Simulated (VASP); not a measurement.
Here is a VASP 6.6.1 calculation.

Contents of run.py:

```python
from ase.calculators.vasp import Vasp
from ase.dft.bandgap import bandgap
from ase.io import read

atoms = read('POSCAR')
calc = Vasp(
    directory='calc',
    xc='pbesol',
    pp='PBE',
    setups='minimal',
    prec='Accurate',
    encut=500,
    ediff=1e-06,
    ismear=0,
    sigma=0.02,
    lreal=False,
    lasph=True,
    nelm=100,
    algo='Normal',
    isif=2,
    lwave=False,
    lcharg=False,
    kpts=[7, 7, 7],
    gamma=True,
    nbands=11,
)
atoms.calc = calc

print('energy (eV):', atoms.get_potential_energy())
print('free energy (eV):', atoms.get_potential_energy(force_consistent=True))
print('forces (eV/A):')
print(atoms.get_forces())
print('stress (eV/A^3, Voigt):', atoms.get_stress())
print('Fermi level (eV):', calc.get_fermi_level())
gap, top, bottom = bandgap(calc)
print('band gap (eV):', gap, 'from (spin, k, band)', top, 'to', bottom)
```

File POSCAR:

```
Ra
1.0
   -2.5740000000      2.5740000000      2.5740000000
    2.5740000000     -2.5740000000      2.5740000000
    2.5740000000      2.5740000000     -2.5740000000
Ra
1
Direct
    0.0000000000      0.0000000000      0.0000000000
```

Potentials or basis: VASP PAW PBE potentials, release 64 (Ra_sv).

Command:

```console
$ python run.py
```

Question: Predict the band gap on the k mesh.

Answer: None (metal or under the smearing width).

Question: What does it give for the pressure?

Answer: -0.3 GPa.

Caveat: the PAW data sets were made with another functional, which shifts forces and pressure a little; spin-orbit coupling is left out, which moves the levels of the heavy elements.

Timing: the PBEsol single point behind this took 21 s of wall time on one MPI rank of Intel Xeon Platinum 8488C (Sapphire Rapids). The host was shared with other jobs.
